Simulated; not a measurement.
## SiO2: a ladder of calculations

Cell of run 1: an entry of the Crystallography Open Database (COD; perhaps a calculated or model structure), atoms as given.

```cif
data_SiO2
_symmetry_space_group_name_H-M 'Ima2'
_symmetry_Int_Tables_number 46
_cell_length_a 10.2170
_cell_length_b 7.9579
_cell_length_c 4.9565
_cell_angle_alpha 90.000
_cell_angle_beta 90.000
_cell_angle_gamma 90.000
loop_
_atom_site_label
_atom_site_type_symbol
_atom_site_symmetry_multiplicity
_atom_site_Wyckoff_symbol
_atom_site_fract_x
_atom_site_fract_y
_atom_site_fract_z
Si Si 8 c 0.8982 0.3566 0.5000
O5 O 8 c 0.9207 0.1906 0.3152
O9 O 4 b 0.7500 0.4245 0.4584
O11 O 4 a 0.5000 0.0000 0.9057
```

One atom of each set is listed; the run and its k-mesh use a cell of 12 atoms with edges of 6.93, 6.93, 6.93 Å.

Relaxed positions (PBE, cell held):

Si (0.8972, 0.3580, 0.5002)
O5 (0.9194, 0.1911, 0.3153)
O9 (0.7500, 0.4317, 0.4544)
O11 (0.5000, 0.0000, 0.9093)

All runs are DFT with the program (plane waves and PAW, scalar-relativistic unless spin–orbit coupling is named, Γ-centred meshes, Fermi–Dirac smearing where given) in this cell.

Run 1: PBE, atoms as given; 420 eV, 5×5×5 k-points, smearing 0.02 eV.
Run 2: PBE, atoms relaxed; 420 eV, 5×5×5 k-points, smearing 0.02 eV.
Run 3: r2SCAN, at the relaxed atoms; 500 eV, 5×5×5 k-points, smearing 0.02 eV.

Q: What does each run give, and what moves the gradients most?

A: 

```json
{"run": "1", "Si V_zz (η)": "0.71 (0.89)", "O5 V_zz (η)": "8.80 (0.34)", "O9 V_zz (η)": "8.92 (0.27)", "O11 V_zz (η)": "9.52 (0.18)"}
{"run": "2", "Si V_zz (η)": "-0.65 (0.77)", "O5 V_zz (η)": "8.86 (0.32)", "O9 V_zz (η)": "8.62 (0.35)", "O11 V_zz (η)": "9.50 (0.17)"}
{"run": "3", "Si V_zz (η)": "-0.64 (0.75)", "O5 V_zz (η)": "8.76 (0.32)", "O9 V_zz (η)": "8.50 (0.35)", "O11 V_zz (η)": "9.40 (0.18)"}
```

V_zz in 10²¹ V/m². Against run 1, the gradient tensors on these sites move by at most 0.46 in run 2 (O9), 0.51 in run 3 (O9). Taken one at a time, the positions of the atoms (as given or relaxed) move the tensors on these sites by up to 0.46 (largest principal value of the change, on O9), the functional (r2SCAN with its higher cutoff) by 0.12 (O9). On some sites the largest principal value moves to another axis from run to run, and the sign of V_zz can flip with it.

In runs 1, 3 the atoms aren't at the calculated equilibrium (largest force 0.41, 0.43 eV/Å).

Cost: 3 timed runs behind this (inputs of 12 atoms) took 27 to 59 s of wall time each, on one thread of Arm Neoverse V2. Launch command: `dft run input.yaml --threads 1 --pin off --max-ram 2560MiB --backend cpu --events-out ev --progress --plain --runs-dir out`. The hosts were shared, and the program was a development build.
